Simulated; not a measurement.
The system is GaP.

```xyz
4
Lattice="3.8417 0.0000 0.0000 -1.9209 3.3270 0.0000 0.0000 0.0000 6.3329" Properties=species:S:1:pos:R:3 pbc="T T T"
Ga    0.0000    2.2180    0.0003
Ga    1.9209    1.1090    3.1668
P     0.0000    2.2180    2.3682
P     1.9209    1.1090    5.5346
```

Measurements of this composition are mostly on another form, of space group No. 216.

Base run:

| Item | Value |
| --- | --- |
| Program | unnamed code |
| Functional | PBEsol |
| Potentials or basis | built-in PAW |
| Cutoff | 420 eV (not typed: the program's choice for these potentials) |
| k mesh | 8 × 8 × 4 |
| Occupations | fermi-dirac, width 0.05 eV |
| Spin | spin-orbit coupling, no magnetisation |

Its results: band gap on the k mesh 1.25 eV, direct; pressure -0.6 GPa.

The run is repeated on the same cell with these changes: functional from PBEsol to BPBE; spin from spin-orbit coupling, no magnetisation to no spin polarisation; potential files from those of the base run to others of the same set. What comes out?

Band gap on the k mesh 1.36 eV, direct; pressure 2.4 GPa.

Several settings changed at once, so the effect can't be laid on one alone.

Caveats: the PAW data sets come from PBE, with cores solved anew for the run's functional, which leaves a small shift of forces and pressure.

Wall time of the runs with 4 atoms in the input: BPBE band structure, 6 s; PBEsol band structure with spin-orbit coupling, 19 s. They ran on 2 threads of AMD EPYC 9R45 (Zen 5). The times give a sense of scale, and aren't a controlled comparison. The hosts were shared, so the times are rough. The program was a development build.
